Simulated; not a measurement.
CrSBr:

```
Br Cr S
1.0
     3.54046    0.00000    0.00000
     0.00000    4.75547    0.00000
     0.00000    0.00000    8.39404
Br Cr S
2 2 2
Direct
  0.50000 0.50000 0.33404
  0.00000 0.00000 0.66596
  0.00000 0.50000 0.12126
  0.50000 0.00000 0.87874
  0.00000 0.00000 0.07050
  0.50000 0.50000 0.92950
```

The cell is a database's computed one.

- Program: an electronic-structure code
- Task: relaxation of cell and atoms
- Functional: PBEsol
- Dispersion: D4
- Potentials or basis: built-in PAW
- Cutoff: 420 eV (not typed: the program's choice for these potentials)
- k mesh: 8 × 6 × 3
- Occupations: fermi-dirac, width 0.05 eV
- Spin: collinear spin, ferromagnetic start
- Starting moments: [0.0, 0.0, 3.0, 3.0, 0.0, 0.0] μB

At the start: volume 23.55 Å³/atom.

**Question.** Where does the relaxation end?

**Answer.** It ends after 8 steps and the volume is 20.85 Å³/atom (-11.5 %); space group Pmmn (No. 59, to 0.05 Å); moment 6.00 μB per cell.

The path:
```tsv
step	energy change (eV)	largest force (eV/Å)	volume (Å³)
1	0.0000	0.3467	141.33
2	-0.1327	0.2371	129.87
3	-0.1536	0.0783	125.71
4	-0.1567	0.0261	125.09
5	-0.1571	0.0241	125.59
6	-0.1574	0.0165	125.15
7	-0.1574	0.0015	125.11
8	-0.1550	0.0018	125.11
```

Final structure:
```
Br Cr S
1.0
     3.46706    0.00000    0.00000
     0.00000    4.63827    0.00000
     0.00000    0.00000    7.78005
Br Cr S
2 2 2
Direct
  0.50000 0.50000 0.35645
  0.00000 0.00000 0.64355
  0.00000 0.50000 0.12967
  0.50000 0.00000 0.87033
  0.00000 0.00000 0.07391
  0.50000 0.50000 0.92609
```

Caveat: the plane-wave basis is chosen anew once the cell has moved, so the energies of steps on either side of that aren't comparable; only a ferromagnetic start was run, and an antiferromagnetic order may lie lower in energy; the PAW data sets come from PBE, with cores solved anew for the run's functional, which leaves a small shift of forces and pressure.

Cost: the PBEsol+D4 cell relaxation behind this (6 atoms in its input) took 57 s on 2 threads of Intel Xeon Platinum 8488C (Sapphire Rapids), with a peak memory of 0.69 GiB. Command: `dft run input.yaml --threads 2 --pin off --max-ram 5632MiB --backend cpu --events-out ev --progress --plain --runs-dir out`. The host was shared, and the program was a development build.
